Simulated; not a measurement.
Runs of the program on PbF2 (Fluorocronite). It takes space group Fm-3m (No. 225, cubic). The conventional cell has a = 5.927 Å, b = 5.927 Å, c = 5.927 Å, α = 90.00°, β = 90.00°, γ = 90.00°. Around Pb (site symmetry m-3m) lie 8 F at 2.57 Å. F (site symmetry -43m) is surrounded by 4 Pb at 2.57 Å.

| level | cell | target pressure (GPa) | gap on the mesh (eV) | pressure (GPa) | relaxed volume (Å³/atom) |
| --- | --- | --- | --- | --- | --- |
| r2SCAN | relaxed to 20 GPa | 20 | 4.74 | 20.0 | - |
| r2SCAN+D3(BJ) | relaxed | - | 4.93 | 0.0 | (a) |
| r2SCAN+rVV10 | relaxed | - | (b) | 0.0 | 17.05 |
| r2SCAN+D3(BJ)-ATM | relaxed | - | 4.93 | 0.0 | 17.18 |
| r2SCAN | relaxed | - | 4.93 | 0.0 | 17.30 |

Alike in all rows: task relaxation of cell and atoms; potentials or basis built-in PAW; no spin polarisation; k mesh 8 × 8 × 8; cutoff (eV) 500; smearing fermi-dirac 0.05 eV.

Estimate the missing entries.

(a) 17.15; (b) 4.88.

Caveats: the plane-wave basis is chosen anew once the cell has moved, so the energies of steps on either side of that aren't comparable; spin-orbit coupling is left out, which as a rule narrows the gap of such compounds by several tenths of an eV; the PAW data sets come from PBE, with cores solved anew for the run's functional, which leaves a small shift of forces and pressure; the volume moved by over 15 % (some runs); the dispersion damping was fitted for another functional or another form of the correction (some runs).

A k mesh can miss the band edges, and the runs leave out spin-orbit coupling on Pb.

Runs at the PBE level aren't shown here.

Time and hardware: 5 timed runs behind this (inputs of 3 atoms) took 2.9 to 32 s of wall time each (median 18 s), on 2 threads of AMD EPYC 7R43 (Zen 3) or AMD EPYC 9R45 (Zen 5). Of these: r2SCAN+D3(BJ) cell relaxation, 2.9 s; r2SCAN cell relaxation (2 runs), 15 to 18 s each. Each time covers all that its run computed. The hosts were shared, so the times are rough. The program was a development build.
